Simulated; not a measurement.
The geometry is COD entry 4030785, unchecked; take it as a test cell. The listed cell was then made from it by scaling, straining or moving an atom.

RbLaS$_{2}$: DFT, LDA, all-electron LAPW, scalar-relativistic. What sets it apart from a plain run of this crystal: volume scaled by 1.06.

Command: `dft run input.yaml --threads 1 --pin off --max-ram 4096MiB --backend cpu --events-out ev --progress --plain --runs-dir out` The run took 68 s on 1 thread of Arm Neoverse V1, on a shared host, peak memory 0.53 GiB.

```yaml
crystal:
  lattice:
    - [2.1901294166, 1.2644718082, 7.793237274]
    - [-2.1901294166, 1.2644718082, 7.793237274]
    - [0.0, -2.5289436165, 7.793237274]
  atoms:
    - { symbol: Rb, position: [0.0, 0.0, 0.0] }
    - { symbol: La, position: [0.5, 0.5, 0.5] }
    - { symbol: S, position: [0.2337, 0.2337, 0.2337] }
    - { symbol: S, position: [0.7663, 0.7663, 0.7663] }
kpoints:
  mp_grid: { grid: [7, 7, 7] }
  band_path:
    path:
      - [0.0, 0.0, 0.0]
      - [0.5, 0.5, 0.5]
      - [0.8157827626, 0.1842172374, 0.5]
      - [0.5, -0.1842172374, 0.1842172374]
      - [0.5, 0.0, 0.0]
      - [0.0, 0.0, 0.0]
      - [0.3421086187, -0.3421086187, 0.0]
      - [0.6578913813, 0.0, 0.3421086187]
      - [0.5, 0.0, 0.5]
    npoints: 5
scf:
  occupations: { method: fermi_dirac, width: 0.01 }
hamiltonian:
  xc: lda
  pseudopotentials: { kind: all_electron, lapw: { basis_error: 0.0005 } }
output:
  forces: true
  stress: true
  eigenvalues: true
```

Output (standing set-up lines are left out):

```
LAPW: plane waves up to 6.768 Å⁻¹, error target 5.0e-4 eV per atom; small_component_spin mean_spin; S in spheres of 1.385 Å, 14 of its electrons in bands, Dirac shells []; Rb in spheres of 1.590 Å, 25 of its electrons in bands, Dirac shells []; La in spheres of 1.590 Å, 29 of its electrons in bands, Dirac shells []
Pseudopotential: Rb, LAPW, valence charge 25, Koelling and Harmon's equation, gaussian nucleus
Crystal: 4 atoms, lattice volume = 129.494 Å³
Basis set: ecut = 174.5269470630007 eV, 683 PW (Γ), FFT grids on a1−a3, a2−a3, a3, exchange–correlation at level 2
Bands: 50, of which v1, the nominal top of the filled ones, is band 41 counted from 1 (40 counted from 0)
Space group: R-3m (ITA 166), of the structure as read, at distance tolerance 5.1e-5 Å
Initial density: superposition of atomic densities (chi_scale 0.1, normalization cell, long waves kept (reshape's long-wave potential 0.23 eV rms))
iter 1 solved again at ethr=3.58e-3 eV; its pass at ethr=1.00e-1 eV (dr2=2.94e0 eV) is discarded
SCF iter   1: F=—  HF=-333629.634775 eV  |F-HF|=—  |Δ(HF+E_count)|=         —  Δρ=2.94e-2  dr2=2.93e0  ethr=3.58e-3  ⟨swp⟩=2.0  Hψ=13725  notcnv=0
preconditioner: auto → Resta (q_TF=auto, 2.528 Å⁻¹)  ε∞=3.6  [insulator: Δε(μ)=3.464 eV  Ē_g=10.663 eV  σ=0.010 eV  W_gap=1.00  n_scr=36 (ndim 8)  ℏωp=17.3 eV  f_vac=0.086  D(μ)=0.00/eV (n_scr^D=0)  ε∞_Penn≈3.6]
SCF iter   2: F=—  HF=-333628.625350 eV  |F-HF|=—  |Δ(HF+E_count)|=    1.01e0  Δρ=1.15e-2  dr2=5.90e-1  ethr=3.58e-3  ⟨swp⟩=2.0  Hψ=6902  notcnv=0
SCF iter   3: F=—  HF=-333628.533806 eV  |F-HF|=—  |Δ(HF+E_count)|=   9.15e-2  Δρ=8.31e-3  dr2=2.49e-1  ethr=7.20e-4  ⟨swp⟩=2.4  Hψ=7181  notcnv=0
iter 4 solved again at ethr=2.06e-5 eV; its pass at ethr=3.04e-4 eV (dr2=1.69e-2 eV) is discarded
SCF iter   4: F=—  HF=-333628.485945 eV  |F-HF|=—  |Δ(HF+E_count)|=         —  Δρ=2.08e-3  dr2=1.68e-2  ethr=2.06e-5  ⟨swp⟩=2.0  Hψ=11461  notcnv=0
the basis was enlarged: its passes take 384.3 KiB over the memory plan, 1 of 1 planned eigensolver slots
SCF iter   5: F=—  HF=-333628.482336 eV  |F-HF|=—  |Δ(HF+E_count)|=   3.61e-3  Δρ=7.59e-4  dr2=9.80e-4  ethr=2.05e-5  ⟨swp⟩=3.0  Hψ=7307  notcnv=0
SCF iter   6: F=—  HF=-333628.482420 eV  |F-HF|=—  |Δ(HF+E_count)|=   8.39e-5  Δρ=2.48e-4  dr2=1.62e-4  ethr=1.19e-6  ⟨swp⟩=2.8  Hψ=7087  notcnv=0
SCF iter   7: F=—  HF=-333628.482448 eV  |F-HF|=—  |Δ(HF+E_count)|=   2.76e-5  Δρ=8.63e-5  dr2=2.00e-5  ethr=1.98e-7  ⟨swp⟩=2.5  Hψ=6807  notcnv=0
SCF iter   8: F=—  HF=-333628.482460 eV  |F-HF|=—  |Δ(HF+E_count)|=   1.22e-5  Δρ=1.73e-5  dr2=8.42e-7  ethr=2.44e-8  ⟨swp⟩=3.0  Hψ=6964  notcnv=0
SCF iter   9: F=—  HF=-333628.482459 eV  |F-HF|=—  |Δ(HF+E_count)|=   9.43e-7  Δρ=6.65e-6  dr2=1.26e-7  ethr=1.03e-9  ⟨swp⟩=2.8  Hψ=6836  notcnv=0
SCF iter  10: F=-333628.482459 eV  HF=-333628.482459 eV  |F-HF|=1.56e-8  |Δ(HF+E_count)|=   5.24e-9  Δρ=3.85e-6  dr2=3.14e-8  ethr=1.53e-10  ⟨swp⟩=3.0  Hψ=7040  notcnv=0
SCF 1 converged in 10 iterations: F = -333628.482459 eV  dr2 = 3.14e-8
NSCF: frozen V_eff on 41 k-points
SCF converged after 10 iterations
Free energy (F): -333628.482459 eV
Harris-Foulkes:  -333628.482459 eV  (|F-HF|=1.56e-8)
Internal energy: -333628.482459 eV  (E = F + TS)
E sigma→0 (E₀):  -333628.482459 eV
Fermi energy:    7.258323 eV
--- Per-component energies (eV) ---
  E_band       = -7300.410379
  E_kinetic    = 351589.504323
  E_xc         = -9350.339948
  E_electrostatic = -675867.646835  (all electrons and nuclei)
  E_smearing   = -0.000000  (= −TS)
  E_closure    = 0.000000  (closes the sum)
  E_atoms      = -333605.086336  (free atoms, spherical and without spin; not in F)
  Σ components = -333628.482459   (vs F -333628.482459, Δ=0.00e0)
  Basis errors (estimates in eV, not in F): energy 1.8e-4 per atom: plane waves 1.6e-4 (9.3e-5 summed), levels above the bands 1.0e-114, relativity 2.7e-9, radial functions 2.1e-5, core shells 6.6e-7; eigenvalues (radial functions only) 1.1e-6; not estimated: angular momenta, meshes, grids; target (lapw.basis_error) 5.0e-4; muffin-tin radii S 1.385 Å, Rb 1.590 Å, La 1.590 Å
--- Forces (eV/Å), atoms counted from 1 ---
  atom   1  Rb     0.00000000     0.00000000     0.00000000
  atom   2  La    -0.00000000     0.00000000    -0.00000000
  atom   3  S      0.00000000     0.00000000    -0.49518347
  atom   4  S      0.00000000    -0.00000000     0.49518347
  max |Σ_I F_I| component: 1.67e-16 eV/Å
--- Stress (GPa, compression-positive) ---
       -5.029212       0.000000       0.000000
        0.000000      -5.029212      -0.000000
        0.000000      -0.000000      -4.906443
  P = ⅓ Tr σ = -4.9883 GPa (-49.883 kbar)
--- Band table (eV; the first three rows and the last of 44) ---
  k-point 0: bands = ["-251.1594", "-211.8349", "-211.8349", "-211.8221", "-196.2403", "-196.2403", "-185.0424", "-185.0196", "-185.0196", "-141.9383", "-141.9383", "-141.9342", "-141.9342", "-141.9342", "-141.9342", "-91.6077", "-91.6077", "-91.5975", "-91.5975", "-91.5951", "-89.4151", "-89.4063", "-89.4063", "-89.3777", "-89.3777", "-25.1876", "-19.4412", "-9.0549", "-8.6967", "-8.6967", "-4.4233", "-4.1957", "-3.4598", "-3.4598", "-3.0254", "3.9685", "4.7570", "4.7570", "5.8355", "6.0091", "6.0091", "9.2893", "9.3238", "9.4585", "9.4585", "9.6087", "9.6087", "9.6272", "9.8371", "9.8412"]
  k-point 1: bands = ["-251.1594", "-211.8349", "-211.8349", "-211.8221", "-196.2403", "-196.2403", "-185.0424", "-185.0196", "-185.0196", "-141.9383", "-141.9383", "-141.9342", "-141.9342", "-141.9342", "-141.9342", "-91.6077", "-91.6077", "-91.5975", "-91.5975", "-91.5951", "-89.4151", "-89.4063", "-89.4063", "-89.3777", "-89.3777", "-25.1832", "-19.4375", "-9.0241", "-8.7977", "-8.7123", "-4.3336", "-4.1896", "-3.4759", "-3.4741", "-3.1082", "4.1694", "4.7339", "4.8332", "5.5162", "5.8836", "5.8999", "9.1317", "9.4200", "9.4232", "9.4949", "9.5388", "9.6798", "9.6983", "9.7182", "9.8316"]
  k-point 2: bands = ["-251.1594", "-211.8349", "-211.8349", "-211.8221", "-196.2403", "-196.2403", "-185.0424", "-185.0196", "-185.0196", "-141.9383", "-141.9383", "-141.9342", "-141.9342", "-141.9342", "-141.9342", "-91.6077", "-91.6077", "-91.5975", "-91.5975", "-91.5951", "-89.4151", "-89.4063", "-89.4063", "-89.3777", "-89.3777", "-25.1734", "-19.4290", "-9.0215", "-8.9369", "-8.7469", "-4.3128", "-4.0747", "-3.5060", "-3.4731", "-3.2574", "4.4142", "4.6729", "4.9659", "5.0541", "5.7329", "5.8459", "8.9756", "9.3614", "9.3790", "9.4658", "9.4867", "9.5178", "9.6042", "9.7063", "10.5967"]
  k-point 43: bands = ["-251.1594", "-211.8349", "-211.8349", "-211.8221", "-196.2403", "-196.2403", "-185.0424", "-185.0196", "-185.0196", "-141.9383", "-141.9383", "-141.9342", "-141.9342", "-141.9342", "-141.9342", "-91.6077", "-91.6077", "-91.5975", "-91.5975", "-91.5951", "-89.4151", "-89.4063", "-89.4063", "-89.3777", "-89.3777", "-25.1832", "-19.4375", "-9.0218", "-8.7981", "-8.7123", "-4.5315", "-3.9246", "-3.4741", "-3.4307", "-3.2242", "4.4217", "4.5351", "4.8587", "5.5688", "5.6706", "5.8533", "9.0194", "9.4133", "9.4142", "9.5061", "9.5330", "9.6181", "9.7009", "9.7354", "10.1942"]
```
